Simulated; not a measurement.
B2W: the effect of strain

B2W:

```
CELL_PARAMETERS angstrom
3.02000 0.00000 0.00000
-1.51000 2.61540 0.00000
0.00000 0.00000 2.92800
ATOMIC_POSITIONS crystal
W 0.00000 0.00000 0.00000
B 0.66667 0.33333 0.50000
B 0.33333 0.66667 0.50000
```

Alike in all runs:

| Quantity | Value |
| --- | --- |
| Program | unnamed code |
| Task | relaxation of the atoms |
| Functional | PBEsol |
| Potentials or basis | built-in PAW |
| Cutoff | 420 eV (not typed: the program's choice for these potentials) |
| k mesh | 9 × 9 × 7 |
| Occupations | fermi-dirac, width 0.05 eV |
| Spin | no spin polarisation |
| Kind of strain | uniaxial |

Each run relaxes the cell or the atoms first.

Problem. One run gave: pressure 25.2 GPa. Which strain did it use?
A. 0
B. -0.02
C. 0.02
D. 0.01
E. -0.04

Solution. D.

| strain | k mesh | pressure (GPa) |
| --- | --- | --- |
| -0.04 | 9 × 9 × 8 | 50.3 |
| -0.02 | 9 × 9 × 8 | 39.4 |
| -0.01 | 9 × 9 × 7 | 34.4 |
| 0 | 9 × 9 × 7 | 29.7 |
| 0.01 | 9 × 9 × 7 | 25.2 |
| 0.02 | 9 × 9 × 7 | 21.0 |
| 0.04 | 9 × 9 × 7 | 13.3 |

Caveats: the relaxation stopped at its first step, so nothing moved; the PAW data sets come from PBE, with cores solved anew for the run's functional, which leaves a small shift of forces and pressure; the thresholds are loose for stress.

Timing: 7 timed runs behind this (PBEsol relaxation; inputs of 3 atoms) needed 0.82 to 1.1 s of wall time each (median 0.87 s), on 2 threads of Arm Neoverse V2. Launch command: `dft run input.yaml --threads 2 --pin off --max-ram 5632MiB --backend cpu --events-out ev --progress --plain --runs-dir out`. The hosts were shared with other jobs. The program was a development build.
